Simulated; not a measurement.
A crystal relaxed with r2SCAN+rVV10 in a PAW code has space group Pnma (No. 62) and a = 8.122 Å, b = 9.770 Å, c = 6.698 Å.

```
atom  site       x       y       z
  Sb    4c  0.4852  0.2500  0.4769
  Xx    8d  0.3150  0.9355  0.6411
  Xx    4c  0.0671  0.2500  0.6577
```

r2SCAN gives an indirect gap of 3.28 eV, from Y to Γ; the least direct gap is 3.43 eV at Γ. With HSE06 the valence top lies at Y and the conduction bottom at Γ, 3.79 eV higher; the smallest vertical gap, at Γ, is 3.91 eV. The PBE0 gap is indirect, 4.49 eV (Y to Γ), below the direct gap of 4.61 eV at Γ. Meshes: r2SCAN 4×4×4, HSE06 2×2×2, PBE0 2×2×2. r2SCAN's ε∞ is 4.0, 4.8 and 4.2 along x, y and z.

Problem. Which element is Xx?
A. F
B. Br
C. I
D. H

Solution. B. Xx is Br: SbBr3 (Pnma) from a database structure. Around Sb lie 3 Br at 2.54–2.56 Å; around Br lie 1 Sb at 2.56 Å; around Br lie 1 Sb at 2.54 Å.

Calculated for a static, non-magnetic cell.

Spin-orbit coupling is left out, which matters wherever the heavy atoms make up the band edges.

The meshes of the hybrids are coarse, so their gaps aren't converged to the digits shown.

For a response run the program warns that the ground state's bands aren't all converged, so ε∞ carries an extra error.

Timing: 7 timed runs behind this (inputs of 16 atoms) took 21 s to 2.9 min of wall time each (median 2 min), on one NVIDIA H100 GPU, with 2 threads of AMD EPYC 7R13 (Zen 3). Of these: r2SCAN single point, 21 s; r2SCAN+rVV10 relaxation, 2.6 min. Each time covers all that its run computed. The hosts were shared, so the times are rough. The program was a development build.
